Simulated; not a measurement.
# Bands of K2Se

```
CELL_PARAMETERS angstrom
0.00000 3.83800 3.83800
3.83800 0.00000 3.83800
3.83800 3.83800 0.00000
ATOMIC_POSITIONS crystal
K 0.25000 0.25000 0.25000
K 0.75000 0.75000 0.75000
Se 0.00000 0.00000 0.00000
```

Atom numbers follow the list: K1, K2, Se3.

The conventional cell has a = 7.676 Å, b = 7.676 Å, c = 7.676 Å, α = 90.00°, β = 90.00°, γ = 90.00°. K (atom 1) has 4 Se at 3.32 Å as nearest neighbours. Around Se (atom 3) lie 8 K at 3.32 Å.

The cell is COD entry 1011376, as deposited and not checked against the literature; nothing was relaxed.

Level of theory: DFT, LDA, all-electron LAPW, scalar-relativistic.

The runs use a Γ-centred 6×6×6 k mesh, Fermi–Dirac smearing of 0.03 eV, basis error target 1 meV/atom, no spin polarisation.

Points in fractions of the reciprocal vectors of this cell: Γ (0, 0, 0), X (0.5, 0, 0.5), U (0.625, 0.25, 0.625), K (0.375, 0.375, 0.75), L (0.5, 0.5, 0.5), W (0.5, 0.25, 0.75). The path runs Γ–X–U–K–Γ–L–W–X. Energies are in eV from the top of the valence band; (×n) counts levels within 4 meV of each other, which need not be degenerate by symmetry.

Problem. Is there a gap, and where are the band edges?

Solution. 1.90 eV, indirect from X (0.5, 0, 0.5) to Γ.

Problem. List the levels between -5 and 5 eV at the symmetry points.

Solution. 
Γ: -0.14 (×3), 1.90
X: -0.81, 0.00 (×2), 3.19, 4.74
U: -0.60, -0.24, 0.00, 3.44, 4.94
K: -0.60, -0.24, 0.00, 3.44, 4.94
L: -0.70, -0.04 (×2), 4.27, 4.51
W: -0.42 (×2), -0.02, 3.43

Time and hardware: the run behind this (3 atoms in its input) took 20 s (wall time) on one thread of Arm Neoverse V2, with a peak memory of 0.26 GiB. The command was `dft run input.yaml --threads 1 --pin off --max-ram 4096MiB --backend cpu --events-out ev --progress --plain --runs-dir out`. The host was shared, so the time is rough. The program was a development build.
